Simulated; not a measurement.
A relaxation computed with an electronic-structure code, from input to last step.

```yaml
crystal:
  lattice:
    - [0.0, 3.271416542, 3.271416542]
    - [3.271416542, 0.0, 3.271416542]
    - [3.271416542, 3.271416542, 0.0]
  atoms:
    - { symbol: Li, position: [0.25, 0.25, 0.25] }
    - { symbol: Li, position: [0.75, 0.75, 0.75] }
    - { symbol: Li, position: [0.5, 0.5, 0.5] }
    - { symbol: Hg, position: [0.0, 0.0, 0.0] }
basis:
  ecutwfc: 420
kpoints:
  mp_grid: { grid: [12, 12, 12] }
hamiltonian:
  xc: pbe
  dispersion: d3bj
scf:
  occupations: { method: gaussian, width: 0.1 }
output:
  forces: true
  stress: true
  eigenvalues: true
  write_density: true
  write_potential: true
  elf: true
  volumetric_format: npy
relax:
  adjacent_minimum: "off"
  f_tol: 0.005
  max_steps: 50
  cell: { stress_tol: 0.05 }
```

```bash
dft run input.yaml --threads 1 --pin off --max-ram 2560MiB --backend cpu --events-out ev --progress --plain --runs-dir out
```

The calculation used DFT PBE+D3(BJ), scalar-relativistic, plane waves, PAW.

Of 4 frames 4 are shown, positions in Å and forces in eV/Å; the SCF threshold varies from step to step. Steps run on the plane waves of an earlier cell, with a Pulay correction in the pressure. The basis is chosen afresh for the last frame, the zero of the energies, and at times for earlier ones too; energy and pressure step there, also at an unchanged geometry.

```xyz
4
Lattice="0.0000 3.2714 3.2714 3.2714 0.0000 3.2714 3.2714 3.2714 0.0000" Properties=species:S:1:pos:R:3:forces:R:3 pbc="T T T" step=1 free_energy_over_end_meV_per_atom=13.93 pressure_GPa=-2.50
Li    1.6357    1.6357    1.6357    0.0000    0.0000    0.0000
Li    4.9071    4.9071    4.9071    0.0000    0.0000    0.0000
Li    3.2714    3.2714    3.2714    0.0000    0.0000    0.0000
Hg    0.0000    0.0000    0.0000    0.0000    0.0000    0.0000
4
Lattice="0.0000 3.1640 3.1640 3.1640 0.0000 3.1640 3.1640 3.1640 0.0000" Properties=species:S:1:pos:R:3:forces:R:3 pbc="T T T" step=2 free_energy_over_end_meV_per_atom=-0.22 pressure_GPa=0.05
Li    1.5820    1.5820    1.5820    0.0000    0.0000    0.0000
Li    4.7460    4.7460    4.7460    0.0000    0.0000    0.0000
Li    3.1640    3.1640    3.1640    0.0000    0.0000    0.0000
Hg    0.0000    0.0000    0.0000    0.0000    0.0000    0.0000
4
Lattice="0.0000 3.1661 3.1661 3.1661 0.0000 3.1661 3.1661 3.1661 0.0000" Properties=species:S:1:pos:R:3:forces:R:3 pbc="T T T" step=3 free_energy_over_end_meV_per_atom=-0.22 pressure_GPa=-0.01
Li    1.5831    1.5831    1.5831    0.0000    0.0000    0.0000
Li    4.7492    4.7492    4.7492    0.0000    0.0000    0.0000
Li    3.1661    3.1661    3.1661    0.0000    0.0000    0.0000
Hg    0.0000    0.0000    0.0000    0.0000    0.0000    0.0000
4
Lattice="0.0000 3.1661 3.1661 3.1661 0.0000 3.1661 3.1661 3.1661 0.0000" Properties=species:S:1:pos:R:3:forces:R:3 pbc="T T T" step=4 free_energy_over_end_meV_per_atom=0.00 pressure_GPa=-0.01
Li    1.5831    1.5831    1.5831    0.0000    0.0000    0.0000
Li    4.7492    4.7492    4.7492    0.0000    0.0000    0.0000
Li    3.1661    3.1661    3.1661    0.0000    0.0000    0.0000
Hg    0.0000    0.0000    0.0000    0.0000    0.0000    0.0000
```

The run took 26 s on 1 thread of Arm Neoverse V1 (shared host), peak memory 0.39 GiB.

Spin–orbit coupling is left out, which can shift energies with elements as heavy as these.